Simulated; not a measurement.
KAg₂PS₄: what symmetry allows forces and stress to be

```xyz
8
Lattice="-3.3310 3.3310 4.4614 3.3310 -3.3310 4.4614 3.3310 3.3310 -4.4614" Properties=species:S:1:pos:R:3 pbc="T T T"
K     0.0000    0.0000    4.4614
Ag    0.0000    3.3310    2.2307
Ag    3.3310    0.0000    2.2307
P     0.0000    0.0000    0.0000
S     1.1361    1.1361    1.3552
S    -2.1949    2.1949    3.1063
S     2.1949    2.1949    5.8166
S     2.1949   -2.1949    3.1063
```

These are results of an electronic-structure code, DFT PBE, scalar-relativistic, plane waves, PAW, not measurements.

Cutoff 420 eV; k points 6×6×6 on the computed 8-atom cell (Γ-centred); Gaussian smearing, width 0.02 eV; no spin polarisation.

This distorted cell has space group I-42m, with 8 operations.

Q: Without a calculation: in which directions can each atom feel a force?

A: A force must be left unchanged by every operation that keeps its atom in place, so it lies in the space that those operations leave fixed. Atoms that the group maps onto each other feel forces of one size.
```tsv
atom	site symmetry	operations at the site	equivalent to atom	allowed force (Cartesian)
K1	-42m	8	1	none
Ag2	-4..	4	2	none
Ag3	-4..	4	2	none
P4	-42m	8	4	none
S5	..m	2	5	in the plane normal to (0.71, -0.71, 0.00)
S6	..m	2	5	in the plane normal to (0.71, 0.71, 0.00)
S7	..m	2	5	in the plane normal to (0.71, -0.71, 0.00)
S8	..m	2	5	in the plane normal to (0.71, 0.71, 0.00)
```

That leaves 2 independent force components of 24. A relaxation in this cell that keeps the symmetry moves the atoms in these directions alone.

Q: And the stress tensor?

A: It must be invariant under the point group, which leaves 2 independent components: yz, xz, xy vanish; xx = yy.

Q: Do the computed values obey this?

A: Yes. Forces (eV/Å):
```
K1   0.000  0.000  0.000
Ag2  0.000  0.000  0.000
Ag3  0.000  0.000  0.000
P4   0.000  0.000  0.000
S5   0.242  0.242 -0.640
S6   0.242 -0.242  0.640
S7  -0.242 -0.242 -0.640
S8  -0.242  0.242  0.640
```

Stress (GPa, compression positive, xx yy zz yz xz xy): -0.59 -0.59 -3.44 0.00 0.00 0.00. The program imposes the same operations on density, forces and stress, so this confirms the analysis and is no independent test of the calculation.

Cost: 1 run of about 0.35 core-minutes, on Intel Xeon Platinum 8488C (Sapphire Rapids) (shared hosts).